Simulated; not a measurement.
A (100) slab of LiAg (Pm-3m (No. 221)), 8 planes, outer planes Li (top) and Ag (bottom), with 8 atoms (Li4Ag4) in a surface cell of A = 10.108 Å², as cut from the bulk:

```xyz
8
Lattice="3.1794 0.0000 0.0000 0.0000 3.1794 0.0000 0.0000 0.0000 26.1278" Properties=species:S:1:pos:R:3 pbc="T T T"
Ag    1.5897    1.5897    7.5000
Li    0.0000    0.0000    9.0897
Ag    1.5897    1.5897   10.6794
Li    0.0000    0.0000   12.2691
Ag    1.5897    1.5897   13.8587
Li    0.0000    0.0000   15.4484
Ag    1.5897    1.5897   17.0381
Li    0.0000    0.0000   18.6278
```

Computed with an electronic-structure code, DFT PBE, scalar-relativistic, plane waves, PAW. Plane waves to 420 eV, a k mesh through Γ of 11×11×1 on the computed 8-atom cell and Gaussian smearing (0.10 eV); no spin polarisation. A dipole correction removes the field between periodic images along c.

Against the same 8 atoms in the bulk, the slab as cut lies 0.968 eV higher and the relaxed slab 0.958 eV higher.

Problem. Work out the surface energy before and after relaxation.

Solution. The slab has two faces, so γ = (E_slab − N·E_bulk)/(2A), the mean of both. As cut: 0.968/(2 × 10.108) = 0.0479 eV/Å², and 1 eV/Å² = 16.02 J/m², so γ = 0.77 J/m². Relaxed: 0.958/(2 × 10.108) = 0.0474 eV/Å² = 0.76 J/m². Relaxation recovers 1.0 % of the cost of cutting.

Problem. What is the ideal work of this cut, per area?

Solution. Griffith's ideal work is 2γ: 1.53 J/m² if the new faces stay rigid, 1.52 J/m² if they relax. One thickness was run, 8 planes, so γ can still shift with it.

Wall-clock times, where recorded: PBE cell relaxation (2 atoms), 2.8 s on 2 threads of Intel Xeon 6975P-C (Granite Rapids); PBE single point (2 runs, 2 to 8 atoms), 2.1 to 30 s each on one thread (processor not recorded); PBE relaxation (8 atoms), 1.8 min on one thread (processor not recorded). This isn't a like-for-like benchmark. Some hosts were shared, so the times are rough. The program was a development build.
